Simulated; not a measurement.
# YTl: enthalpy under pressure, worked through

All numbers below come from DFT PBE, scalar-relativistic, plane waves, PAW. (420 eV cutoff, 12×12×12 k-mesh, Gaussian smearing of 0.10 eV, no spin polarisation)

Reference structure (relaxed):

```
Y Tl
1.0
     3.80259    0.00000    0.00000
     0.00000    3.80259    0.00000
     0.00000    0.00000    3.80259
Y Tl
1 1
Direct
  0.50000 0.50000 0.50000
  0.00000 0.00000 0.00000
```

Cell and atoms were relaxed at each target pressure within the start's symmetry (Pm-3m), at zero temperature; other phases can be more stable under pressure. H = E + PV with P the target; E is the free energy at the smearing used, whose derivative the pressure is, per atom and counted from zero pressure.

Spin–orbit coupling is left out, which can shift energies with elements as heavy as these.

```
P (GPa) V (Å³/atom) E − E0 (meV) H − H0 (meV)
      0       27.492           0.0           0.0
      2       26.577           5.5         337.3
      5       25.444          29.8         823.9
     10       24.027          94.9        1594.5
     20       22.079         273.1        3029.2
     40       19.637         717.1        5619.8
```

Task: Thermodynamics gives dH/dP = V along a relaxed path. Integrate V over P by the trapezoid rule and compare with the computed enthalpies.

Result: With 1 eV/Å³ = 160.22 GPa, each step adds the mean volume times ΔP / 160.22:
| P (GPa) | ∫V dP (meV) | H − H0 (meV) | difference (meV) |
| --- | --- | --- | --- |
| 2 | 337.5 | 337.3 | 0.2 |
| 5 | 824.5 | 823.9 | 0.6 |
| 10 | 1596.4 | 1594.5 | 1.9 |
| 20 | 3035.3 | 3029.2 | 6.1 |
| 40 | 5639.0 | 5619.8 | 19.2 |

V(P) curves upward, so the trapezoid rule runs high; integrating a smooth curve through the same points puts that excess at about 18.5 meV at 40 GPa, against the 19.2 meV found.

Task: At 40 GPa, how much of the enthalpy change is stored energy and how much is the PV term?

Result: E rises by 717 meV/atom and PV is 40 × 19.637 / 160.22 = 4903 meV/atom, so PV makes 87 % of ΔH. So between rival structures at high pressure a small difference in volume can outweigh the difference in energy: 1 % of this volume is worth 49.0 meV/atom at this pressure.

Task: What bulk modulus do the lowest pressures give?

Result: From the pressures that the runs reached, -2.01 GPa (28.620 Å³) and 1.99 GPa (26.577 Å³), B = −ΔP/Δln V = 4.00 / 0.0741 = 54 GPa, a mean over that range.

Time and hardware: 7 of the runs behind this (inputs of 2 atoms) needed 10 to 23 s of wall time each (median 13 s), on one thread of Arm Neoverse V1 (where recorded). For example: PBE cell relaxation, 23 s. Launch command of the longest: `dft run input.yaml --threads 1 --pin off --max-ram 2560MiB --backend cpu --events-out ev --progress --plain --runs-dir out`. Some hosts were shared, so the times are rough. The program was a development build.
